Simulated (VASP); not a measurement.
Runs of VASP 6.6.1 on Ta2C. The structure is trigonal, space group P-3m1 (No. 164). The conventional cell has a = 3.106 Å, b = 3.106 Å, c = 4.946 Å, α = 90.00°, β = 90.00°, γ = 120.00°. Ta (site symmetry 3m) has 3 C at 2.18 Å as nearest neighbours. C (site symmetry -3m) is surrounded by 6 Ta at 2.18 Å. 

```tsv
task	level	potentials or basis	spin	U	cell	k mesh	cutoff (eV)	smearing	k mesh for the DOS	ladder	other keys	mesh quality	gap on the mesh (eV)	pressure (GPa)	largest force (eV/Å)
single point	PBE	VASP PAW PBE potentials, release 64 (Ta_pv, C)	off	-	atoms moved at random, drawn with an rms of 0.05 Å	10 × 10 × 6	520	fermi-dirac 0.05 eV	-	-	-	not flagged	none	4.0	0.55
single point	RPBE	VASP PAW PBE potentials, release 64 (Ta_pv, C)	off	-	P-3m1, 13.77 Å³/atom	10 × 10 × 6	520	gaussian 0.02 eV	-	-	-	not flagged	none	8.1	0.30
optical spectrum	PBE+TS	VASP PAW PBE potentials, release 54 (Ta, C)	SOC, no magnetisation	-	volume scaled by 1.15	7 × 7 × 5	500	gaussian 0.01 eV	-	-	-	not flagged	-	-36.7	(a)
density of states	revPBE+D2	VASP PAW PBE potentials, release 64 (Ta, C)	SOC, no magnetisation	-	cell strained at random at fixed volume	7 × 7 × 5	500	methfessel-paxton 0.1 eV	-	-	EDIFF = 1e-08; AMIX = 0.2; BMIX = 0.0001; AMIX_MAG = 0.8; …	not flagged	-	-9.8	0.68
single point	PBE	VASP PAW PBE potentials, release 64 (Ta_sv_GW, C_GW)	off	-	P-3m1, 13.77 Å³/atom	5 × 5 × 3	450	gaussian 0.02 eV	-	-	-	coarse	none	-	0.48
core levels	r2SCAN+rVV10+U	VASP PAW PBE potentials, release 64 (Ta_pv, C)	SOC, no magnetisation	Ta d U = 6.2 eV	P-3m1, 13.77 Å³/atom	6 × 6 × 4	520	gaussian 0.05 eV	-	-	k = 6 × 6 × 4	coarse	-	(b)	1.30
single point	RPBE	VASP PAW PBE potentials, release 64 (Ta_pv, C)	off	-	P-3m1, 13.77 Å³/atom	10 × 10 × 6	520	gaussian 0.05 eV	-	-	-	not flagged	none	8.1	0.30
single point	PBE	VASP PAW PBE potentials, release 64 (Ta_sv_GW, C_GW)	off	-	P-3m1, 13.77 Å³/atom	4 × 4 × 2	450	gaussian 0.02 eV	-	-	-	coarse	none	-	0.41
band structure	BEEF-vdW	VASP PAW PBE potentials, release 64 (Ta_pv, C)	off	-	atoms moved at random, drawn with an rms of 0.15 Å	10 × 10 × 6	600	fermi-dirac 0.02 eV	-	-	ENCUT = 600	not flagged	-	4.0	2.97
```

**Question.** Fill in the values left out.

**Answer.** (a) 0.72; (b) 19.5.

Caveats: some runs use coarse meshes; the PAW data sets were made with another functional, which shifts forces and pressure a little (some runs); the cutoff is under 1.25 times the usual one of these potentials, so pressure, stress and relaxed cells hold a basis-set (Pulay) error (some runs); spectra need much finer meshes, so this one isn't converged (some runs); independent-particle spectra lack excitons (some runs); the U is typed as a test and isn't derived for this compound (some runs); spin-orbit coupling is left out, which moves the levels of the heavy elements (some runs).

A k mesh can miss the band edges, and rows without SOC leave out spin-orbit coupling on Ta.

A gap of «none» marks a metal or a gap under the smearing width.

The runs don't all hold the same shells in valence.

Run times: 9 timed runs behind this (inputs of 3 atoms) took 9.1 s to 7 min of wall time each (median 2.2 min), on one MPI rank of Intel Xeon 6975P-C (Granite Rapids) or Intel Xeon Platinum 8488C (Sapphire Rapids). Among them: PBE single point (3 runs), 9.1 s to 2.4 min each; RPBE single point (2 runs), 36 to 42 s each; BEEF-vdW band structure, 3.6 min. Launch command of the longest: `mpirun -np 1 vasp_ncl > vasp.out`. The times give a sense of scale, and aren't a controlled comparison. The hosts were shared, so the times are rough.
